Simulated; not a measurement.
Input of a run:

input.yaml

```yaml
crystal:
  lattice:
    - [3.0, 0.0, 0.0]
    - [0.0, 3.0, 0.0]
    - [0.0, 0.0, 3.38]
  atoms:
    - { symbol: Ru, position: [0.5, 0.5, 0.5] }
    - { symbol: Nb, position: [0.0, 0.0, 0.0] }
hamiltonian:
  xc: blyp
  pseudopotentials: { kind: paw }
kpoints:
  mp_grid: { grid: [9, 9, 8] }
scf:
  occupations: { method: fermi_dirac, width: 0.05 }
output:
  forces: true
  stress: true
  eigenvalues: true
  write_density: true
  write_potential: true
  elf: true
  volumetric_format: npy
relax:
  f_tol: 0.01
  max_steps: 40
  cell: { stress_tol: 0.05 }
```

Potentials or basis: built-in PAW.

Run with:

```console
$ dft run input.yaml --threads 2 --pin off --max-ram 5632MiB --backend cpu --events-out ev --progress --plain --runs-dir out
```

**Question.** Estimate the relaxed volume.

**Answer.** 16.65 Å³/atom.

**Question.** Predict the space group after relaxing (to 0.05 Å).

**Answer.** P4/mmm (No. 123).

**Question.** Predict the band gap on the k mesh.

**Answer.** None (metal or under the smearing width).

Step by step:
| step | energy change (eV) | largest force (eV/Å) | volume (Å³) |
| --- | --- | --- | --- |
| 1 | 0.0000 | 0.0000 | 30.42 |
| 2 | -0.1422 | 0.0000 | 34.91 |
| 3 | -0.1897 | 0.0000 | 33.52 |
| 4 | -0.1908 | 0.0000 | 33.27 |
| 5 | -0.1908 | 0.0000 | 33.29 |
| 6 | -0.1917 | 0.0000 | 33.29 |

Caveat: the plane-wave basis is chosen anew once the cell has moved, so the energies of steps on either side of that aren't comparable; the PAW data sets come from PBE, with cores solved anew for the run's functional, which leaves a small shift of forces and pressure. Zero-point motion and thermal expansion aren't in these numbers.

Run time: the BLYP cell relaxation behind this (2 atoms in its input) took 17 s (wall time) on 2 threads of Intel Xeon at 2.5 GHz (Skylake/Cascade Lake), with a peak memory of 0.39 GiB. The host was shared, and the program was a development build.
